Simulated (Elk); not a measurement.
LiF (Griceite) in Elk: convergence with rgkmax

LiF (Griceite):

```
F Li
1.0
     0.00000    2.01400    2.01400
     2.01400    0.00000    2.01400
     2.01400    2.01400    0.00000
F Li
1 1
Direct
  0.50000 0.50000 0.50000
  0.00000 0.00000 0.00000
```

```yaml
Program: Elk 11.2.3 (patched build)
Task: convergence study
Functional: PBEsol
Potentials_or_basis: APW+lo
rgkmax: 4
k_mesh: 9 × 9 × 9
Occupations: fermi-dirac, width 0.05 eV
Spin: no spin polarisation
```

These are the settings of the first run; the series varies rgkmax, with any setting tied to it.

Hardware: 4 threads of Arm Neoverse V1, with other jobs on the host.

| rgkmax | energy less the tightest run, at zero smearing (meV/atom) | gap on the mesh (eV) | SCF cycles | CPU time (s) | peak memory (GiB) |
| --- | --- | --- | --- | --- | --- |
| 4 | 1367.27 | 8.629 | 16 | 6.7 | 0.06 |
| 5 | 293.17 | 8.903 | 16 | 7.1 | 0.06 |
| 6 | 55.24 | 8.929 | 16 | 7.7 | 0.06 |
| 7 | 9.53 | 8.907 | 15 | 8.5 | 0.06 |
| 8 | 1.71 | 8.902 | 15 | 11 | 0.07 |
| 9 | 0.40 | 8.900 | 15 | 15 | 0.08 |
| 10 | 0.15 | 8.899 | 15 | 22 | 0.1 |
| 11 | 0.00 | 8.898 | 16 | 37 | 0.12 |

Against the tightest run, the energy stays within 1 meV/atom from 9 on; the gap on the mesh stays within 0.01 eV from 7 on. The tightest run that finished is the yardstick and may itself not be fully converged.

Caveat, for the tightest run too: an odd mesh through Γ misses points on the zone boundary, where band edges often lie.
